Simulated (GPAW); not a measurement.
# TaC (Fm-3m) in GPAW: further runs

The runs below take TaC through equation of state, band structure, with MS2, r4SCAN.

Program: GPAW 26.7.0. These are calculated values, not measurements. Logs are shortened: lines on timing, memory, paths and dates and some standing lists are left out, and cuts for length are marked. The log counts tension as positive stress, the text compression.

### Step 1. The structure

Symmetry: Fm-3m, No. 225, cubic system. The conventional cell has a = 4.446 Å, b = 4.446 Å, c = 4.446 Å, α = 90.00°, β = 90.00°, γ = 90.00°. Around Ta (site symmetry m-3m) lie 6 C at 2.22 Å. C (site symmetry m-3m) has 6 Ta at 2.22 Å as nearest neighbours.

### Step 2. Equation of state, MS2

The input, run.py:

```python
from ase.eos import EquationOfState
from ase.io import Trajectory, read
from ase.units import GPa
from gpaw import GPAW, PW

atoms = read('POSCAR')

traj = Trajectory('eos.traj', 'w')
volumes, energies = [], []
for x in [0.94, 0.96, 0.98, 1.0, 1.02, 1.04, 1.06]:
    a = atoms.copy()
    a.set_cell(atoms.cell * x**(1 / 3), scale_atoms=True)
    calc = GPAW(mode=PW(800),
                xc='MGGA_X_MS2+GGA_C_REGTPSS',
                kpts={'size': (8, 8, 8), 'gamma': True},
                occupations={'name': 'fermi-dirac', 'width': 0.05},
                nbands=19,
                convergence={'density': 1e-05, 'energy': 1e-05},
                maxiter=150,
                txt=f'eos-{x:.2f}.txt')
    a.calc = calc
    energies.append(a.get_potential_energy(force_consistent=True))
    volumes.append(a.get_volume())
    p = -a.get_stress()[:3].mean() / GPa
    calc.write(f'eos-{x:.2f}.gpw')
    traj.write(a)
    print(f'{x:.2f} {volumes[-1]:10.4f} A^3 {energies[-1]:14.6f} eV {p:9.3f} GPa', flush=True)

v0, e0, B = EquationOfState(volumes, energies, eos='birchmurnaghan').fit()
print(f'V0 = {v0:.4f} A^3, E0 = {e0:.6f} eV, B0 = {B / GPa:.2f} GPa')
```

The input, POSCAR:

```
TaC
1.0
    0.0000000000      2.2230000000      2.2230000000
    2.2230000000      0.0000000000      2.2230000000
    2.2230000000      2.2230000000      0.0000000000
Ta C
1 1
Direct
    0.0000000000      0.0000000000      0.0000000000
    0.5000000000      0.5000000000      0.5000000000
```

Potentials or basis: GPAW PAW data sets (gpaw-data 1.2.1), pw.

Launch:

```bash
OMP_NUM_THREADS=1 python run.py
```

What it wrote:

```text
__  _  _
 | _ |_)|_||  |
 |__||  | ||/\| - 26.7.0

Input parameters:
  mode=PW(ecut=800.0),
  convergence={'density': 1e-05, 'energy': 1e-05},
  kpts=MonkhorstPack(size=(8, 8, 8), gamma=True),
  maxiter=150,
  nbands=19,
  occupations=Occupations(name='fermi-dirac', width=0.05),
  xc=XC(name='MGGA_X_MS2+GGA_C_REGTPSS')

Diagonalizing LCAO Hamiltonian
Converting LCAO to pw mode

              C

       Ta

Atoms  # Å, Bohr magnetons
|   | symbol |        x |        y |        z |    initial magnetic moments |
|---|--------|----------|----------|----------|-----------------------------|
| 0 |     Ta | 0.000000 | 0.000000 | 0.000000 | ( 0.0000,  0.0000,  0.0000) |
| 1 |      C | 2.177620 | 2.177620 | 2.177620 | ( 0.0000,  0.0000,  0.0000) |

Unit cell  # Å
| periodic |        x |        y |        z |  lengths |    angles |
|----------|----------|----------|----------|----------|-----------|
|      yes | 0.000000 | 2.177620 | 2.177620 | 3.079620 | 60.000000 |
|      yes | 2.177620 | 0.000000 | 2.177620 | 3.079620 | 60.000000 |
|      yes | 2.177620 | 2.177620 | 0.000000 | 3.079620 | 60.000000 |

Number of symmetries: 48
Symmetry operations  # r_c * U_cc + t_c -> r_c
|    | kind |            matrix            |
|----|------|------------------------------|
|  0 |  σ   |  1, 0, 0,  1, 0,-1,  1,-1, 0 |
|  1 |  C2  |  1, 0, 0,  1,-1, 0,  1, 0,-1 |
|  2 |  E   |  1, 0, 0,  0, 1, 0,  0, 0, 1 |
|  3 |  σ   |  1, 0, 0,  0, 0, 1,  0, 1, 0 |
|  4 |  C4  |  1, 0,-1,  1, 0, 0,  1,-1, 0 |
|  5 |  S6  |  1, 0,-1,  1,-1, 0,  1, 0, 0 |
|  6 |  σ   |  1, 0,-1,  0, 1,-1,  0, 0,-1 |
|  7 |  C3  |  1, 0,-1,  0, 0,-1,  0, 1,-1 |
|  8 |  S6  |  1,-1, 0,  1, 0, 0,  1, 0,-1 |
|  9 |  C4  |  1,-1, 0,  1, 0,-1,  1, 0, 0 |
| 10 |  C3  |  1,-1, 0,  0,-1, 1,  0,-1, 0 |
| 11 |  σ   |  1,-1, 0,  0,-1, 0,  0,-1, 1 |
| 12 |  σ   |  0, 1, 0,  1, 0, 0,  0, 0, 1 |
| 13 |  C4  |  0, 1, 0,  0, 1,-1, -1, 1, 0 |
| 14 |  C3  |  0, 1, 0,  0, 0, 1,  1, 0, 0 |
| 15 |  S6  |  0, 1, 0, -1, 1, 0,  0, 1,-1 |
| 16 |  C2  |  0, 1,-1,  1, 0,-1,  0, 0,-1 |
| 17 |  σ   |  0, 1,-1,  0, 1, 0, -1, 1, 0 |
| 18 |  S4  |  0, 1,-1,  0, 0,-1,  1, 0,-1 |
| 19 |  C4  |  0, 1,-1, -1, 1, 0,  0, 1, 0 |
| 20 |  C3  |  0, 0, 1,  1, 0, 0,  0, 1, 0 |
| 21 |  σ   |  0, 0, 1,  0, 1, 0,  1, 0, 0 |
| 22 |  S6  |  0, 0, 1,  0,-1, 1, -1, 0, 1 |
| 23 |  C4  |  0, 0, 1, -1, 0, 1,  0,-1, 1 |
| 24 |  S4  |  0, 0,-1,  1, 0,-1,  0, 1,-1 |
| 25 |  C3  |  0, 0,-1,  0, 1,-1,  1, 0,-1 |
| 26 |  C2  |  0, 0,-1,  0,-1, 0, -1, 0, 0 |
| 27 |  S6  |  0, 0,-1, -1, 0, 0,  0,-1, 0 |
| 28 |  S4  |  0,-1, 1,  1,-1, 0,  0,-1, 0 |
| 29 |  C4  |  0,-1, 1,  0, 0, 1, -1, 0, 1 |
| 30 |  C2  |  0,-1, 1,  0,-1, 0,  1,-1, 0 |
| 31 |  σ   |  0,-1, 1, -1, 0, 1,  0, 0, 1 |
| 32 |  C3  |  0,-1, 0,  1,-1, 0,  0,-1, 1 |
| 33 |  S6  |  0,-1, 0,  0, 0,-1, -1, 0, 0 |
| 34 |  S4  |  0,-1, 0,  0,-1, 1,  1,-1, 0 |
| 35 |  C2  |  0,-1, 0, -1, 0, 0,  0, 0,-1 |
| 36 |  C2  | -1, 1, 0,  0, 1, 0,  0, 1,-1 |
| 37 |  S6  | -1, 1, 0,  0, 1,-1,  0, 1, 0 |
| 38 |  S4  | -1, 1, 0, -1, 0, 1, -1, 0, 0 |
| 39 |  C3  | -1, 1, 0, -1, 0, 0, -1, 0, 1 |
| 40 |  S6  | -1, 0, 1,  0, 0, 1,  0,-1, 1 |
| 41 |  C2  | -1, 0, 1,  0,-1, 1,  0, 0, 1 |
| 42 |  C3  | -1, 0, 1, -1, 1, 0, -1, 0, 0 |
| 43 |  S4  | -1, 0, 1, -1, 0, 0, -1, 1, 0 |
| 44 |  C2  | -1, 0, 0,  0, 0,-1,  0,-1, 0 |
| 45 |  i   | -1, 0, 0,  0,-1, 0,  0, 0,-1 |
| 46 |  σ   | -1, 0, 0, -1, 1, 0, -1, 0, 1 |
| 47 |  C2  | -1, 0, 0, -1, 0, 1, -1, 1, 0 |

BZ-sampling:
  Number of BZ points: 512
  Number of IBZ points: 29

  Monkhorst-Pack size: [8, 8, 8]
  Monkhorst-Pack shift: [0.0625, 0.0625, 0.0625]

K-points  # in reciprocal-cell coordinates
|     |                                coordinates |     weight |
|-----|--------------------------------------------|------------|
|   0 | (  0.00000000,   0.00000000,   0.00000000) | 0.00195312 |
|   1 | (  0.12500000,   0.12500000,   0.00000000) | 0.01171875 |
|   2 | (  0.12500000,   0.12500000,   0.12500000) | 0.01562500 |
|   3 | (  0.25000000,   0.12500000,   0.12500000) | 0.02343750 |
|   4 | (  0.25000000,   0.25000000,   0.00000000) | 0.01171875 |
|   5 | (  0.25000000,   0.25000000,   0.12500000) | 0.04687500 |
|   6 | (  0.25000000,   0.25000000,   0.25000000) | 0.01562500 |
|   7 | (  0.37500000,   0.25000000,  -0.37500000) | 0.04687500 |
|   8 | (  0.37500000,   0.25000000,   0.12500000) | 0.04687500 |
|   9 | (  0.37500000,   0.25000000,   0.25000000) | 0.04687500 |
| ... |                                            |            |
|  28 | (  0.50000000,   0.50000000,   0.50000000) | 0.00781250 |

Plane wave coefficients: 1072
Cutoff: 800.0 eV

Spin-components: 1 (collinear spins)
Bands:           19
Projectors:      11
Spin-degeneracy: 2
Datatype:        complex128

Parallelization:
  kpt:    1
  domain: 1
  band:   1

Density:
  Valence electrons: 17.0
  Components: 1
  Grid points: [21 21 21]
  Charge: 0.0  # |e|

Potential:
  Grid points: [21 21 21]

species:
  Ta:
    name:    Tantalum
    Z:       73.0
    valence: 13
    core:    60
    charge:  0.0  # [|e|]
    compensation charges:
      type: gauss
      rc: 0.42  # [Å]
      lmax: 2
    cutoffs:
      filter: 2.36  # [Å]
      core: 3.45  # [Å]
    projectors
    | kind |    occ | energy [eV] | rcut [Å] |
    |------|--------|-------------|----------|
    |   5s |  2.000 |     -72.790 |    1.365 |
    |   6s |  2.000 |      -5.429 |    1.365 |
    |   5p |  6.000 |     -39.427 |    1.349 |
    |   6p |  0.000 |      -1.396 |    1.349 |
    |   5d |  3.000 |      -3.603 |    1.307 |
    |    d |        |      23.609 |    1.307 |

    Using partial waves for Ta as LCAO basis

  C:
    name:    Carbon
    Z:       6.0
    valence: 4
    core:    2
    charge:  0.0  # [|e|]
    compensation charges:
      type: gauss
      rc: 0.20  # [Å]
      lmax: 2
    cutoffs:
      filter: 1.14  # [Å]
      core: 1.14  # [Å]
    projectors
    | kind |    occ | energy [eV] | rcut [Å] |
    |------|--------|-------------|----------|
    |   2s |  2.000 |     -13.751 |    0.635 |
    |   2p |  2.000 |      -5.284 |    0.635 |
    |    s |        |      13.461 |    0.635 |
    |    p |        |      21.927 |    0.635 |
    |    d |        |       0.000 |    0.635 |

    Using partial waves for C as LCAO basis

Reference energy: -425200.069516  # eV

eigensolver:
  PPCG
  Converge bands: occupied
  niter=2

density mixing:
  MSR1-Mixer
  Pratt-step length: 0.05
  Maximum mixing coefficient: 0.75
  Old densities: 10
  SVD Regularization: 0.005
  Good broyden scale: 1.0
  Trust region scale: 1.0
  Backstep threshold: 4.0
  History deletion threshold: 6.0
  Fourier metric: weight=20.0, sigma=0.015

occupation numbers:
  Fermi-Dirac:
    width: 0.0500  # eV

poisson solver:
  ecut: 6400.0  # eV

xc functional:
  name: MGGA_X_MS2+GGA_C_REGTPSS with 2 nearest neighbor stencil

convergence criteria:
- Maximum integral of absolute [dens]ity change: 1e-05 electrons / valence electron
- Maximum [total energy] change in last 3 cyles: 1e-05 eV / valence electron
- Maximum integral of absolute [eigenst]ate change: 4e-08 eV^2 / valence electron
maximum number of iterations: 150

SCF iterations
|iter     | |      energy | eigst |  dens |
|---------|-|-------------|-------|-------|
|iter:   1| |   -4.457490 | +0.36 |       |
|iter:   2| |    4.560740 | -0.53 | -0.82 |
|iter:   3| |    5.287252 | -1.95 | -0.96 |
|iter:   4| |    5.357253 | -1.95 | -1.20 |
|iter:   5| |    5.316088 | -2.61 | -1.59 |
|iter:   6| |    5.299500 | -2.55 | -1.81 |
|iter:   7| |    5.303569 | -3.68 | -2.27 |
|iter:   8| |    5.302820 | -4.86 | -3.02 |
|iter:   9| |    5.302938 | -5.64 | -3.01 |
|iter:  10| |    5.302922c| -6.11 | -3.80 |
|iter:  11| |    5.302921c| -7.34 | -3.86 |
|iter:  12| |    5.302920c| -7.81c| -4.66 |
|iter:  13| |    5.302920c| -7.95c| -5.31c|

Converged in 13 steps
Energy contributions relative to reference atoms: (reference = -425200.069516)

Energy contributions:
  Kinetic:          28.700943
  Coulomb:         -27.489004
  Zero:             -0.127658
  External:          0.000000
  Xc:                4.222344
  Entropy:          -0.007409
  Spinorbit:         0.000000
  ----------------------------
  Free energy:       5.299215
  Extrapolated:      5.302920

dipole moment: (-15.642662, -15.642662, -15.642662)  # |e|*Ang

Fermi level: 15.351
Eigenvalues  # (at kpt = [0.000, 0.000, 0.000])
| band index |      eig [eV] | occ [0-2] |
|------------|---------------|-----------|
|          0 |       -53.357 |     2.000 |
|        ... |               |           |
|          3 |       -19.808 |     2.000 |
|          4 |        -0.762 |     2.000 |
|          5 |        13.669 |     2.000 |
|          6 |        13.669 |     2.000 |
|          7 |        13.669 |     2.000 |
|          8 |        14.564 |     2.000 |
|          9 |        14.564 |     2.000 |
|         10 |        14.564 |     2.000 |
|         11 |        15.979 |     0.000 |
|         12 |        15.979 |     0.000 |
|         13 |        22.687 |     0.000 |
|         14 |        25.259 |     0.000 |
|         15 |        40.764 |     0.000 |
|         16 |        40.764 |     0.000 |
|         17 |        40.764 |     0.000 |
|         18 |        43.634 |     0.000 |

No gap
No difference between direct/indirect transitions

Stress tensor  # eV/Ang^3
|         x |         y |         z |
|-----------|-----------|-----------|
| -0.153188 | -0.000000 | -0.000000 |
| -0.000000 | -0.153188 |  0.000000 |
| -0.000000 |  0.000000 | -0.153188 |

# Writing to eos-0.94.gpw (mode='')
```

Wall time 6 min (1 thread of Arm Neoverse V2, shared host); peak memory 0.86 GiB.

Results:

```yaml
Equilibrium_volume: "11.00 Å³/atom (rough: see the caveat)"
Bulk_modulus: 345 GPa (rough)
```

Energy against volume, from the lowest point:
```
volume (Å³/atom)  energy (meV/atom)
          10.326              49.26
          10.546              21.53
          10.766               5.48
          10.985               0.00
          11.205               4.03
          11.425              16.61
          11.645              36.94
```

Caveat: the PAW data sets were made with another functional, which shifts forces and pressure a little.

### Step 3. Band structure, r4SCAN, spin-orbit coupling, no magnetisation

The input, run.py:

```python
import numpy as np
import spglib
from ase import Atoms
from ase.dft.bandgap import bandgap
from ase.io import read, write
from ase.units import GPa
from gpaw import GPAW, PW
from gpaw.spinorbit import soc_eigenstates

atoms = read('TaC.cif')
cell, positions, numbers = spglib.find_primitive(
    (atoms.cell[:], atoms.get_scaled_positions(), atoms.numbers), symprec=1e-4)
atoms = Atoms(numbers, cell=cell, scaled_positions=positions, pbc=True)

calc = GPAW(mode=PW(800),
            xc='MGGA_X_R4SCAN+MGGA_C_R2SCAN',
            kpts={'size': (8, 8, 8), 'gamma': True},
            occupations={'name': 'fermi-dirac', 'width': 0.05},
            nbands=19,
            convergence={'density': 1e-05, 'energy': 1e-05},
            maxiter=150,
            txt='gpaw.txt')
atoms.calc = calc
energy = atoms.get_potential_energy()
forces = atoms.get_forces()
stress = atoms.get_stress()
calc.write('gs.gpw')
write('result.traj', atoms)
print(f'Energy: {energy:.6f} eV')
print('Forces (eV/A):')
print(forces.round(4))
print('Stress (GPa):', (stress / GPa).round(3))
print('Fermi level:', round(calc.get_fermi_level(), 4), 'eV')
print(f'Gap: {bandgap(calc)[0]:.4f} eV, direct: {bandgap(calc, direct=True)[0]:.4f} eV')

path = atoms.cell.bandpath('GXWKGLUWLK,UX', npoints=100, eps=1e-4)
bs_calc = calc.fixed_density(kpts=path, symmetry='off', nbands=28,
                             convergence={'bands': 'CBM+6.0', 'eigenstates': 1e-6}, txt='bands.txt')
bs = bs_calc.band_structure()
bs.write('bs.json')
print(f'Gap on the path: {bandgap(bs_calc)[0]:.4f} eV')

soc = soc_eigenstates(bs_calc, theta=0, phi=0, ignore_xc_potential=True)
np.savetxt('soc_bands.dat', soc.eigenvalues(), fmt='%.4f')
mesh = soc_eigenstates('gs.gpw', theta=0, phi=0, ignore_xc_potential=True)
np.savetxt('soc_mesh.dat', mesh.eigenvalues(), fmt='%.4f')
print('Fermi level with spin-orbit coupling:', round(mesh.fermi_level, 4), 'eV')
```

The input, TaC.cif:

```cif
data_TaC
_cell_length_a 4.44600000
_cell_length_b 4.44600000
_cell_length_c 4.44600000
_cell_angle_alpha 90.00000000
_cell_angle_beta 90.00000000
_cell_angle_gamma 90.00000000
_space_group_name_H-M_alt 'Fm-3m'
_space_group_name_Hall '-F 4 2 3'
_space_group_IT_number 225
loop_
_space_group_symop_operation_xyz
'x,y,z'
'-x,-y,-z'
'-y,x,z'
'y,-x,-z'
'-x,-y,z'
'x,y,-z'
'y,-x,z'
'-y,x,-z'
'x,-y,-z'
'-x,y,z'
'-y,-x,-z'
'y,x,z'
'-x,y,-z'
'x,-y,z'
'y,x,-z'
'-y,-x,z'
'z,x,y'
'-z,-x,-y'
'z,-y,x'
'-z,y,-x'
'z,-x,-y'
'-z,x,y'
'z,y,-x'
'-z,-y,x'
'-z,x,-y'
'z,-x,y'
'-z,-y,-x'
'z,y,x'
'-z,-x,y'
'z,x,-y'
'-z,y,x'
'z,-y,-x'
'y,z,x'
'-y,-z,-x'
'x,z,-y'
'-x,-z,y'
'-y,z,-x'
'y,-z,x'
'-x,z,y'
'x,-z,-y'
'-y,-z,x'
'y,z,-x'
'-x,-z,-y'
'x,z,y'
'y,-z,-x'
'-y,z,x'
'x,-z,y'
'-x,z,-y'
'x,y+1/2,z+1/2'
'-x,-y+1/2,-z+1/2'
'-y,x+1/2,z+1/2'
'y,-x+1/2,-z+1/2'
[... 63 lines left out ...]
'-z+1/2,y,-x+1/2'
'z+1/2,-x,-y+1/2'
'-z+1/2,x,y+1/2'
'z+1/2,y,-x+1/2'
'-z+1/2,-y,x+1/2'
'-z+1/2,x,-y+1/2'
'z+1/2,-x,y+1/2'
'-z+1/2,-y,-x+1/2'
'z+1/2,y,x+1/2'
'-z+1/2,-x,y+1/2'
'z+1/2,x,-y+1/2'
'-z+1/2,y,x+1/2'
'z+1/2,-y,-x+1/2'
'y+1/2,z,x+1/2'
'-y+1/2,-z,-x+1/2'
'x+1/2,z,-y+1/2'
'-x+1/2,-z,y+1/2'
'-y+1/2,z,-x+1/2'
'y+1/2,-z,x+1/2'
'-x+1/2,z,y+1/2'
'x+1/2,-z,-y+1/2'
'-y+1/2,-z,x+1/2'
'y+1/2,z,-x+1/2'
'-x+1/2,-z,-y+1/2'
'x+1/2,z,y+1/2'
'y+1/2,-z,-x+1/2'
'-y+1/2,z,x+1/2'
'x+1/2,-z,y+1/2'
'-x+1/2,z,-y+1/2'
'x+1/2,y+1/2,z'
'-x+1/2,-y+1/2,-z'
'-y+1/2,x+1/2,z'
'y+1/2,-x+1/2,-z'
'-x+1/2,-y+1/2,z'
'x+1/2,y+1/2,-z'
'y+1/2,-x+1/2,z'
'-y+1/2,x+1/2,-z'
'x+1/2,-y+1/2,-z'
'-x+1/2,y+1/2,z'
'-y+1/2,-x+1/2,-z'
'y+1/2,x+1/2,z'
'-x+1/2,y+1/2,-z'
'x+1/2,-y+1/2,z'
'y+1/2,x+1/2,-z'
'-y+1/2,-x+1/2,z'
'z+1/2,x+1/2,y'
'-z+1/2,-x+1/2,-y'
'z+1/2,-y+1/2,x'
'-z+1/2,y+1/2,-x'
'z+1/2,-x+1/2,-y'
'-z+1/2,x+1/2,y'
'z+1/2,y+1/2,-x'
'-z+1/2,-y+1/2,x'
'-z+1/2,x+1/2,-y'
'z+1/2,-x+1/2,y'
'-z+1/2,-y+1/2,-x'
'z+1/2,y+1/2,x'
'-z+1/2,-x+1/2,y'
'z+1/2,x+1/2,-y'
'-z+1/2,y+1/2,x'
'z+1/2,-y+1/2,-x'
'y+1/2,z+1/2,x'
'-y+1/2,-z+1/2,-x'
'x+1/2,z+1/2,-y'
'-x+1/2,-z+1/2,y'
'-y+1/2,z+1/2,-x'
'y+1/2,-z+1/2,x'
'-x+1/2,z+1/2,y'
'x+1/2,-z+1/2,-y'
'-y+1/2,-z+1/2,x'
'y+1/2,z+1/2,-x'
'-x+1/2,-z+1/2,-y'
'x+1/2,z+1/2,y'
'y+1/2,-z+1/2,-x'
'-y+1/2,z+1/2,x'
'x+1/2,-z+1/2,y'
'-x+1/2,z+1/2,-y'
loop_
_atom_site_label
_atom_site_type_symbol
_atom_site_symmetry_multiplicity
_atom_site_Wyckoff_symbol
_atom_site_fract_x
_atom_site_fract_y
_atom_site_fract_z
_atom_site_occupancy
Ta1 Ta 4 a 0.0000000000 0.0000000000 0.0000000000 1
C1 C 4 b 0.5000000000 0.0000000000 0.0000000000 1
```

Potentials or basis: GPAW PAW data sets (gpaw-data 1.2.1), pw.

Launch:

```bash
OMP_NUM_THREADS=1 python run.py
```

Run time: 1.8 min. Hardware: 1 thread of Arm Neoverse V2, shared host; peak memory 0.41 GiB.

The run converged. Its results:

- Free energy: -52.2385 eV
- Pressure: 0.1 GPa
- Band gap along the path: none (metal or under the smearing width)

Levels at the corners of the path, in eV from the Fermi level:
| point | band 16 | band 17 | band 18 | band 19 | band 20 | band 21 |
| --- | --- | --- | --- | --- | --- | --- |
| Γ | -1.34 | -0.99 | -0.99 | -0.70 | -0.70 | -0.70 |
| X | -2.30 | -1.81 | -1.81 | 2.35 | 2.35 | 3.79 |
| W | -5.05 | 1.49 | 1.49 | 1.51 | 1.51 | 4.02 |
| K | -4.27 | -0.84 | -0.84 | 3.02 | 3.02 | 3.98 |
| Γ | -1.34 | -0.99 | -0.99 | -0.70 | -0.70 | -0.70 |
| L | -6.01 | 2.58 | 2.58 | 2.61 | 2.61 | 3.77 |
| U | -4.27 | -0.84 | -0.84 | 3.02 | 3.02 | 3.98 |
| W | -5.05 | 1.49 | 1.49 | 1.51 | 1.51 | 4.02 |
| L | -6.01 | 2.58 | 2.58 | 2.61 | 2.61 | 3.77 |
| K | -4.27 | -0.84 | -0.84 | 3.02 | 3.02 | 3.98 |
| U | -4.27 | -0.84 | -0.84 | 3.02 | 3.02 | 3.98 |
| X | -2.30 | -1.81 | -1.81 | 2.35 | 2.35 | 3.79 |

Caveat: spin-orbit coupling was added after a scalar SCF, so levels and gaps hold it while energy, forces, pressure and moments don't; this program's spin-orbit splittings come out too wide for heavy elements; the PAW data sets were made with another functional, which shifts forces and pressure a little.
